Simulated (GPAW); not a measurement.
TiAu, 2 atoms in the cell. The structure is hexagonal, space group P-6m2 (No. 187). The conventional cell has a = 2.986 Å, b = 2.986 Å, c = 4.554 Å, α = 90.00°, β = 90.00°, γ = 120.00°. Au (site symmetry -6m2) is surrounded by 6 Ti at 2.86 Å and 6 Au at 2.99 Å. Ti (site symmetry -6m2) has 6 Au at 2.86 Å and 6 Ti at 2.99 Å as nearest neighbours. Measurements of this composition are mostly on another form, of space group No. 51.

```yaml
Program: GPAW 26.7.0
Task: one-shot levels on a semilocal density
Functional: PBE
Potentials_or_basis: GPAW PAW data sets (gpaw-data 1.2.1)
Cutoff: 500 eV
Basis: pw
k_mesh: 6 × 6 × 4
Occupations: fermi-dirac, width 0.05 eV
Spin: no spin polarisation
Maxiter: 150
hybrids_on_these_orbitals: "[\"HSE06\", \"EXX\", \"HSE03\"]"
```

Potentials or basis: GPAW PAW data sets (gpaw-data 1.2.1), pw.

Launch:

```bash
$ OMP_NUM_THREADS=1 python run.py
```

Hardware: 1 thread of Arm Neoverse V1, with other jobs on the host.

Estimate the wall time of this run.

Wall time 17 min on 1 thread of Arm Neoverse V1, on a shared host, peak memory 0.55 GiB. Counts: scf iterations 12, plane waves 911, bands 26, k points 21.
